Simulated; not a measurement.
Replacing S in K2S

Level of theory: DFT, PBE, scalar-relativistic, spin polarisation where moments were expected; plane waves to 420 eV with PAW datasets, Gaussian smearing of 0.05 eV.

K2S was relaxed to zero pressure in the COD cell structure.

It takes space group Fm-3m (No. 225, cubic). Conventional cell: a = 7.463 Å, b = 7.463 Å, c = 7.463 Å, α = 90.00°, β = 90.00°, γ = 90.00°. K (site symmetry -43m) is surrounded by 4 S at 3.23 Å. Around S (site symmetry m-3m) lie 8 K at 3.23 Å. Neighbours are those within 15 % of a site's shortest distance, so a longer bond may be listed from one end only.

Results for K2S: a (Å) 7.463, V (Å³/atom) 34.64, shortest unlike bond (Å) 3.23, gap (eV) 2.32, B0 (GPa) 18, E_f (eV/atom) -1.08.

Q: All S is replaced by Se and the cell relaxed again in the same space group. What comes out?

A: K2Se: a (Å) 7.747, V (Å³/atom) 38.74, shortest unlike bond (Å) 3.35, gap (eV) 2.09, B0 (GPa) 16, E_f (eV/atom) -1.11.

The volume changes by +11.8 %, or +3.8 % in mean length, and the shortest unlike bond by 0.12 Å. The bulk modulus goes from 18.3 to 15.9 GPa, as V^−1.3: with like bonding the larger cell is the softer. For S, Se the 1 valence electrons of K just fill the anion's shell; these members are gapped.

The gaps are differences of one-electron levels. E_f is the formation energy from the elements run alike, at 0 K, without zero-point energy or dispersion between the molecules, chains or layers of the solid elements; it is good to about 0.01 eV/atom as a calculation.

All runs used the PAW datasets of the set soft_2.

Cost: 10 of the runs behind this (PBE single point; inputs of 3 atoms) took 1.5 to 15 s of wall time each (median 1.8 s), on 2 threads of Arm Neoverse V1 or Arm Neoverse V2. Launch command: `dft run input.yaml --threads 2 --pin off --max-ram 2662MiB --backend cpu --events-out ev --progress --plain --runs-dir out`. The hosts were shared, so the times are rough. The program was a development build.
